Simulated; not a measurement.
# YNiC2: the cost of one run

Program: an electronic-structure code. Level of theory: DFT PBE, scalar-relativistic, plane waves, PAW. These are calculated values, not measurements.

## Step 1: The structure to begin with

The structure is orthorhombic, space group Amm2 (No. 38). Conventional cell: a = 3.611 Å, b = 4.486 Å, c = 5.982 Å, α = 90.00°, β = 90.00°, γ = 90.00°. Y (site symmetry mm2) is surrounded by 8 C at 2.64 to 2.67 Å and 6 Ni at 2.95 Å. Ni (site symmetry mm2) is surrounded by 4 C at 1.93 to 1.98 Å. Around C (site symmetry m) lie 1 C at 1.37 Å and 2 Ni at 1.93 to 1.98 Å.

As a file:

```cif
data_structure
_symmetry_space_group_name_H-M 'P 1'
_symmetry_Int_Tables_number 1
_cell_length_a 3.6105
_cell_length_b 3.7387
_cell_length_c 3.7387
_cell_angle_alpha 73.724
_cell_angle_beta 90.000
_cell_angle_gamma 90.000
_cell_volume 48.44
loop_
_atom_site_label
_atom_site_type_symbol
_atom_site_fract_x
_atom_site_fract_y
_atom_site_fract_z
_atom_site_occupancy
Y1 Y 0.00000 0.00314 0.00314 1
Ni1 Ni 0.50000 0.61343 0.61343 1
C1 C 0.50000 0.45584 0.15059 1
C2 C 0.50000 0.15059 0.45584 1
```

## Step 2: Relaxing cell and atoms

input.yaml

```yaml
crystal:
  lattice:
    - [3.61051776, 0.0, 0.0]
    - [0.0, 2.24279581, 2.99123466]
    - [0.0, -2.24279581, 2.99123466]
  atoms:
    - { symbol: "Y", position: [0.0, 0.00313647, 0.00313647] }
    - { symbol: Ni, position: [0.5, 0.61343209, 0.61343209] }
    - { symbol: C, position: [0.5, 0.45584038, 0.15059106] }
    - { symbol: C, position: [0.5, 0.15059106, 0.45584038] }
basis:
  ecutwfc: 420
  ecutrho_ratio: 4
kpoints:
  mp_grid: { grid: [12, 12, 12] }
hamiltonian:
  xc: pbe
scf:
  occupations: { method: gaussian, width: 0.05 }
output:
  forces: true
  stress: true
  eigenvalues: true
relax:
  f_tol: 0.01
  max_steps: 60
  cell: { stress_tol: 0.04 }
```

Launch:

```sh
> dft run input.yaml --threads 2 --pin off --max-ram 5120MiB --backend cpu --events-out ev --progress --plain --runs-dir out
```

**Question.** How long does this run take on 2 threads of Intel Xeon at 2.50GHz (Skylake/Cascade Lake), shared host, and how much memory does it need?

About 6.8 min, with a peak of 0.68 GiB.
